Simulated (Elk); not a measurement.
HfPd: equation of state with BLYP

Crystal: HfPd.

```
Hf Pd
1.0
     3.30558    0.00000    0.00000
     0.00000    3.30558    0.00000
     0.00000    0.00000    3.30558
Hf Pd
1 1
Direct
  0.00000 0.00000 0.00000
  0.50000 0.50000 0.50000
```

The cell comes from a database or a generator and needn't be the stable form of this composition.

```
Program             : Elk 11.2.3 (patched build)
Task                : equation of state
Functional          : BLYP
Potentials or basis : APW+lo converged
rgkmax              : 10
k mesh              : 8 × 8 × 8
Occupations         : fermi-dirac, width 0.05 eV
Spin                : no spin polarisation
Muffin-tin radii    : Pd 2.44, Hf 2.63 bohr
gmaxvr              : 20
lmaxapw             : 10
lmaxo               : 8
nrmtscf             : 1.5
nxlo                : 2
lorbcnd             : yes
nempty              : 8
epspot              : 1e-06
epsengy             : 1e-05
maxscl              : 120
tforce              : yes
```

| Item | Value |
| --- | --- |
| Equilibrium volume | 19.22 Å³/atom (rough: see the caveat) |
| Bulk modulus | 138 GPa (rough) |

Energy against volume, from the lowest point:
| volume (Å³/atom) | energy (meV/atom) |
| --- | --- |
| 16.976 | 141.16 |
| 17.337 | 95.65 |
| 17.699 | 60.21 |
| 18.060 | 33.77 |
| 18.421 | 15.37 |
| 18.782 | 4.41 |
| 19.143 | 0.00 |

All runs of the series together: 7.1 min on 2 threads of Arm Neoverse V2, with other jobs on the host.

Caveat: the minimum lies near or beyond the end of the volumes run. The run has no spin-orbit coupling, so splittings on Hf are missing.
